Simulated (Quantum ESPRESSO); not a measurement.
# LiO (P4/mmm) in Quantum ESPRESSO: equation of state

Aim: energy against volume of LiO in PBE, for its equilibrium volume and stiffness.

All numbers are computed with Quantum ESPRESSO 7.5; they aren't measurements. Logs are shortened: lines on timing, memory, paths and dates and some standing lists are left out, and cuts for length are marked.

**1. The crystal as given**

The structure is tetragonal, space group P4/mmm (No. 123). Conventional cell: a = 2.672 Å, b = 2.672 Å, c = 2.132 Å, α = 90.00°, β = 90.00°, γ = 90.00°. O (site symmetry 4/mmm) has 2 O at 2.13 Å and 8 Li at 2.17 Å as nearest neighbours. Li (site symmetry 4/mmm) has 2 Li at 2.13 Å and 8 O at 2.17 Å as nearest neighbours.

The cell comes from a database or a generator and needn't be the stable form of this composition.

**2. Single point, PBE, 7.15 Å³/atom**

Contents of pw.in:

```
&CONTROL
  calculation = 'scf'
  prefix = 'pwscf'
  outdir = './tmp'
  pseudo_dir = './pseudo'
  tprnfor = .true.
  tstress = .true.
  disk_io = 'nowf'
/
&SYSTEM
  ibrav = 0
  nat = 2
  ntyp = 2
  ecutwfc = 55
  ecutrho = 440
  nbnd = 10
  occupations = 'smearing'
  smearing = 'fd'
  degauss = 0.00367493
/
&ELECTRONS
  conv_thr = 4d-10
  electron_maxstep = 120
  mixing_beta = 0.5
/
ATOMIC_SPECIES
O     15.9990 O.pbe-n-kjpaw_psl.0.1.UPF
Li     6.9400 li_pbe_v1.4.uspp.F.UPF
CELL_PARAMETERS angstrom
   2.6170681256    0.0000000000    0.0000000000
   0.0000000000    2.6170681256    0.0000000000
   0.0000000000    0.0000000000    2.0883619926
ATOMIC_POSITIONS crystal
O      0.5000000000    0.5000000000    0.5000000000
Li     0.0000000000    0.0000000000    0.0000000000
K_POINTS automatic
10 10 12 0 0 0
```

Potentials or basis: SSSP 1.3 efficiency PBE.

The run is started by

```bash
$ OMP_NUM_THREADS=1 pw.x -in pw.in > pw.out
```

pw.out:

```text
This program is part of the open-source Quantum ESPRESSO suite
     for quantum simulation of materials; please cite
         "P. Giannozzi et al., J. Phys.:Condens. Matter 21 395502 (2009);
         "P. Giannozzi et al., J. Phys.:Condens. Matter 29 465901 (2017);
         "P. Giannozzi et al., J. Chem. Phys. 152 154105 (2020);
     in publications or presentations arising from this work. More details at

     file O.pbe-n-kjpaw_psl.0.1.UPF: wavefunction(s)  2P renormalized
     Message from routine setup:
     using ibrav=0 with symmetry is DISCOURAGED, use correct ibrav instead

     G-vector sticks info
     --------------------
     sticks:   dense  smooth     PW     G-vecs:    dense   smooth      PW
     Sum         861     429    145                15039     5311    1035

     Using Slab Decomposition

     bravais-lattice index     =            0
     lattice parameter (alat)  =       4.9455  a.u.
     unit-cell volume          =      96.5234 (a.u.)^3
     number of atoms/cell      =            2
     number of atomic types    =            2
     number of electrons       =         9.00
     number of Kohn-Sham states=           10
     kinetic-energy cutoff     =      55.0000  Ry
     charge density cutoff     =     440.0000  Ry
     scf convergence threshold =      4.0E-10
     mixing beta               =       0.5000
     number of iterations used =            8  plain     mixing
     Exchange-correlation=  SLA  PW   PBX  PBC
                           (   1   4   3   4   0   0   0)

     celldm(1)=   4.945542  celldm(2)=   0.000000  celldm(3)=   0.000000
     celldm(4)=   0.000000  celldm(5)=   0.000000  celldm(6)=   0.000000

     crystal axes: (cart. coord. in units of alat)
               a(1) = (   1.000000   0.000000   0.000000 )
               a(2) = (   0.000000   1.000000   0.000000 )
               a(3) = (   0.000000   0.000000   0.797978 )

     reciprocal axes: (cart. coord. in units 2 pi/alat)
               b(1) = (  1.000000  0.000000  0.000000 )
               b(2) = (  0.000000  1.000000  0.000000 )
               b(3) = (  0.000000  0.000000  1.253168 )

     PseudoPot. # 1 for O  read from file:
     O.pbe-n-kjpaw_psl.0.1.UPF
     Pseudo is Projector augmented-wave + core cor, Zval =  6.0
     Generated using "atomic" code by A. Dal Corso  v.5.0.99 svn rev. 10869
     Shape of augmentation charge: BESSEL
     Using radial grid of 1095 points,  4 beta functions with:
                l(1) =   0
                l(2) =   0
                l(3) =   1
                l(4) =   1
     Q(r) pseudized with 0 coefficients

     PseudoPot. # 2 for Li read from file:
     li_pbe_v1.4.uspp.F.UPF
     Pseudo is Ultrasoft, Zval =  3.0
     Generated by new atomic code, or converted to UPF format
     Using radial grid of  751 points,  5 beta functions with:
                l(1) =   0
                l(2) =   0
                l(3) =   0
                l(4) =   1
                l(5) =   1
     Q(r) pseudized with 10 coefficients,  rinner =    1.150   1.150   1.150

     atomic species   valence    mass     pseudopotential
     O                 6.00    15.99900     O ( 1.00)
     Li                3.00     6.94000     Li( 1.00)

     16 Sym. Ops., with inversion, found

   Cartesian axes

     site n.     atom                  positions (alat units)
         1        O      tau(   1) = (   0.5000000   0.5000000   0.3989888  )
         2        Li     tau(   2) = (   0.0000000   0.0000000   0.0000000  )

     number of k points=   147  Fermi-Dirac smearing, width (Ry)=  0.0037

     Number of k-points >= 100: set verbosity='high' to print them.

     Dense  grid:    15039 G-vectors     FFT dimensions: (  36,  36,  27)

     Smooth grid:     5311 G-vectors     FFT dimensions: (  24,  24,  20)

     Check: negative core charge=   -0.000001

     Initial potential from superposition of free atoms

     starting charge       8.5493, renormalised to       9.0000
     Starting wfcs are    9 randomized atomic wfcs +    1 random wfcs

     Self-consistent Calculation

     iteration #  1     ecut=    55.00 Ry     beta= 0.50
     Davidson diagonalization with overlap
     ethr =  1.00E-02,  avg # of iterations =  5.2

     Threshold (ethr) on eigenvalues was too large:
     Diagonalizing with lowered threshold

     Davidson diagonalization with overlap
     ethr =  5.58E-04,  avg # of iterations =  1.3

     total energy              =     -56.14566880 Ry
     estimated scf accuracy    <       0.05145361 Ry

     iteration #  2     ecut=    55.00 Ry     beta= 0.50
     Davidson diagonalization with overlap
     ethr =  5.72E-04,  avg # of iterations =  1.1

     total energy              =     -56.14309761 Ry
     estimated scf accuracy    <       0.00761324 Ry

     iteration #  3     ecut=    55.00 Ry     beta= 0.50
     Davidson diagonalization with overlap
     ethr =  8.46E-05,  avg # of iterations =  1.5

     total energy              =     -56.14387986 Ry
     estimated scf accuracy    <       0.00025204 Ry

     iteration #  4     ecut=    55.00 Ry     beta= 0.50
     Davidson diagonalization with overlap
     ethr =  2.80E-06,  avg # of iterations =  3.8

     total energy              =     -56.14395971 Ry
     estimated scf accuracy    <       0.00002991 Ry

     iteration #  5     ecut=    55.00 Ry     beta= 0.50
     Davidson diagonalization with overlap
     ethr =  3.32E-07,  avg # of iterations =  2.0

     total energy              =     -56.14396513 Ry
     estimated scf accuracy    <       0.00000362 Ry

     iteration #  6     ecut=    55.00 Ry     beta= 0.50
     Davidson diagonalization with overlap
     ethr =  4.02E-08,  avg # of iterations =  2.1

     total energy              =     -56.14396594 Ry
     estimated scf accuracy    <       0.00000114 Ry

     iteration #  7     ecut=    55.00 Ry     beta= 0.50
     Davidson diagonalization with overlap
     ethr =  1.26E-08,  avg # of iterations =  1.0

     total energy              =     -56.14396607 Ry
     estimated scf accuracy    <          9.6E-09 Ry

     iteration #  8     ecut=    55.00 Ry     beta= 0.50
     Davidson diagonalization with overlap
     ethr =  1.06E-10,  avg # of iterations =  3.4

     total energy              =     -56.14396608 Ry
     estimated scf accuracy    <          5.6E-10 Ry

     iteration #  9     ecut=    55.00 Ry     beta= 0.50
     Davidson diagonalization with overlap
     ethr =  6.19E-12,  avg # of iterations =  2.2

     End of self-consistent calculation

     Number of k-points >= 100: set verbosity='high' to print the bands.

     the Fermi energy is     5.1204 ev

!    total energy              =     -56.14396608 Ry
     estimated scf accuracy    <          2.5E-10 Ry
     smearing contrib. (-TS)   =      -0.00061298 Ry
     internal energy E=F+TS    =     -56.14335310 Ry

     The total energy is F=E-TS. E is the sum of the following terms:
     one-electron contribution =     -10.93165184 Ry
     hartree contribution      =       9.13328455 Ry
     xc contribution           =     -10.84198858 Ry
     ewald contribution        =     -33.96558116 Ry
     one-center paw contrib.   =      -9.53741607 Ry

     convergence has been achieved in   9 iterations

     Forces acting on atoms (cartesian axes, Ry/au):

     atom    1 type  1   force =     0.00000000    0.00000000    0.00000000
     atom    2 type  2   force =     0.00000000    0.00000000    0.00000000

     Total force =     0.000000     Total SCF correction =     0.000000

     Computing stress (Cartesian axis) and pressure

          total   stress  (Ry/bohr**3)                   (kbar)     P=       46.24
   0.00048235   0.00000000   0.00000000           70.96        0.00        0.00
   0.00000000   0.00048235   0.00000000            0.00       70.96        0.00
   0.00000000   0.00000000  -0.00002176            0.00        0.00       -3.20

=------------------------------------------------------------------------------=
   JOB DONE.
=------------------------------------------------------------------------------=
```

Wall time 10 s (1 thread of Arm Neoverse V2, shared host); peak memory 0.05 GiB.

Results:

| Property | Result |
| --- | --- |
| Free energy | -763.8776 eV |
| Pressure | 4.6 GPa |
| Band gap on the k mesh | none (metal or under the smearing width) |

Caveat: an odd number of electrons without spin polarisation forces a metal; a magnetic or distorted state may lie lower.

**3. Single point, PBE, 7.30 Å³/atom**

pw.in: that of step 2 with these lines changed.

```diff
@@ -29,5 +29,5 @@
 CELL_PARAMETERS angstrom
-   2.6170681256    0.0000000000    0.0000000000
-   0.0000000000    2.6170681256    0.0000000000
-   0.0000000000    0.0000000000    2.0883619926
+   2.6354987900    0.0000000000    0.0000000000
+   0.0000000000    2.6354987900    0.0000000000
+   0.0000000000    0.0000000000    2.1030692518
 ATOMIC_POSITIONS crystal
```

Potentials or basis: SSSP 1.3 efficiency PBE.

The run is started by

```bash
$ OMP_NUM_THREADS=1 pw.x -in pw.in > pw.out
```

Wall time 10 s (1 thread of Arm Neoverse V2, shared host); peak memory 0.05 GiB.

It converged, with:

```yaml
Free_energy: -763.8845 eV
Pressure: 2.3 GPa
Band_gap_on_the_k_mesh: none (metal or under the smearing width)
```

Caveat: an odd number of electrons without spin polarisation forces a metal; a magnetic or distorted state may lie lower.

**4. Single point, PBE, 7.46 Å³/atom**

pw.in: that of step 3 with these lines changed.

```diff
@@ -29,5 +29,5 @@
 CELL_PARAMETERS angstrom
-   2.6354987900    0.0000000000    0.0000000000
-   0.0000000000    2.6354987900    0.0000000000
-   0.0000000000    0.0000000000    2.1030692518
+   2.6536752181    0.0000000000    0.0000000000
+   0.0000000000    2.6536752181    0.0000000000
+   0.0000000000    0.0000000000    2.1175736360
 ATOMIC_POSITIONS crystal
```

The run is started by

```bash
$ OMP_NUM_THREADS=1 pw.x -in pw.in > pw.out
```

Run time: 11 s. Hardware: 1 thread of Arm Neoverse V2, shared host; peak memory 0.05 GiB.

Results (log left out):

```yaml
Free_energy: -763.8872 eV
Pressure: 0.2 GPa
Band_gap_on_the_k_mesh: none (metal or under the smearing width)
```

Caveat: an odd number of electrons without spin polarisation forces a metal; a magnetic or distorted state may lie lower.

**5. Single point, PBE, 7.61 Å³/atom**

pw.in: that of step 4 with these lines changed.

```diff
@@ -29,5 +29,5 @@
 CELL_PARAMETERS angstrom
-   2.6536752181    0.0000000000    0.0000000000
-   0.0000000000    2.6536752181    0.0000000000
-   0.0000000000    0.0000000000    2.1175736360
+   2.6716060000    0.0000000000    0.0000000000
+   0.0000000000    2.6716060000    0.0000000000
+   0.0000000000    0.0000000000    2.1318820000
 ATOMIC_POSITIONS crystal
```

The run is started by

```bash
$ OMP_NUM_THREADS=1 pw.x -in pw.in > pw.out
```

It took 10 s on 1 thread of Arm Neoverse V2, shared host; peak memory 0.05 GiB.

Results (log left out):

```
Free energy            : -763.8862 eV
Pressure               : -1.7 GPa
Band gap on the k mesh : none (metal or under the smearing width)
```

Caveat: an odd number of electrons without spin polarisation forces a metal; a magnetic or distorted state may lie lower.

**6. Single point, PBE, 7.76 Å³/atom**

pw.in: that of step 5 with these lines changed.

```diff
@@ -29,5 +29,5 @@
 CELL_PARAMETERS angstrom
-   2.6716060000    0.0000000000    0.0000000000
-   0.0000000000    2.6716060000    0.0000000000
-   0.0000000000    0.0000000000    2.1318820000
+   2.6892992706    0.0000000000    0.0000000000
+   0.0000000000    2.6892992706    0.0000000000
+   0.0000000000    0.0000000000    2.1460008353
 ATOMIC_POSITIONS crystal
```

Potentials or basis: SSSP 1.3 efficiency PBE.

The run is started by

```bash
$ OMP_NUM_THREADS=1 pw.x -in pw.in > pw.out
```

Run time: 10 s. Hardware: 1 thread of Arm Neoverse V2, shared host; peak memory 0.06 GiB.

Results (log left out):

* Free energy: -763.8818 eV
* Pressure: -3.4 GPa
* Band gap on the k mesh: none (metal or under the smearing width)

Caveat: an odd number of electrons without spin polarisation forces a metal; a magnetic or distorted state may lie lower.

**7. Single point, PBE, 7.91 Å³/atom**

pw.in: that of step 6 with these lines changed.

```diff
@@ -29,5 +29,5 @@
 CELL_PARAMETERS angstrom
-   2.6892992706    0.0000000000    0.0000000000
-   0.0000000000    2.6892992706    0.0000000000
-   0.0000000000    0.0000000000    2.1460008353
+   2.7067627422    0.0000000000    0.0000000000
+   0.0000000000    2.7067627422    0.0000000000
+   0.0000000000    0.0000000000    2.1599362961
 ATOMIC_POSITIONS crystal
```

The run is started by

```bash
$ OMP_NUM_THREADS=1 pw.x -in pw.in > pw.out
```

Run time: 9.2 s. Hardware: 1 thread of Arm Neoverse V2, shared host; peak memory 0.06 GiB.

It converged, with:

* Free energy: -763.8743 eV
* Pressure: -4.9 GPa
* Band gap on the k mesh: none (metal or under the smearing width)

Caveat: an odd number of electrons without spin polarisation forces a metal; a magnetic or distorted state may lie lower.

**8. Single point, PBE, 8.06 Å³/atom**

pw.in: that of step 7 with these lines changed.

```diff
@@ -29,5 +29,5 @@
 CELL_PARAMETERS angstrom
-   2.7067627422    0.0000000000    0.0000000000
-   0.0000000000    2.7067627422    0.0000000000
-   0.0000000000    0.0000000000    2.1599362961
+   2.7240037341    0.0000000000    0.0000000000
+   0.0000000000    2.7240037341    0.0000000000
+   0.0000000000    0.0000000000    2.1736942231
 ATOMIC_POSITIONS crystal
```

The run is started by

```bash
$ OMP_NUM_THREADS=1 pw.x -in pw.in > pw.out
```

It took 10 s on 1 thread of Arm Neoverse V2, shared host; peak memory 0.05 GiB.

It converged, with:

```yaml
Free_energy: -763.8640 eV
Pressure: -6.2 GPa
Band_gap_on_the_k_mesh: none (metal or under the smearing width)
```

Caveat: an odd number of electrons without spin polarisation forces a metal; a magnetic or distorted state may lie lower.

**9. Equation of state, PBE**

Potentials or basis: SSSP 1.3 efficiency PBE.

No new run: the results of the series are fitted here.

Results:

- Equilibrium volume: 7.49 Å³/atom
- Bulk modulus at fixed shape and positions: 96 GPa
- Pressure derivative of the bulk modulus: 4.2

Energy against volume, from the lowest point:
```csv
volume (Å³/atom),energy (meV/atom)
7.152,4.84
7.304,1.37
7.456,0.00
7.608,0.52
7.760,2.74
7.912,6.49
8.065,11.61
```

Caveat: the cell was scaled at fixed shape and fractional positions, which overstates the stiffness of a crystal with free parameters, most of all of layers and chains.
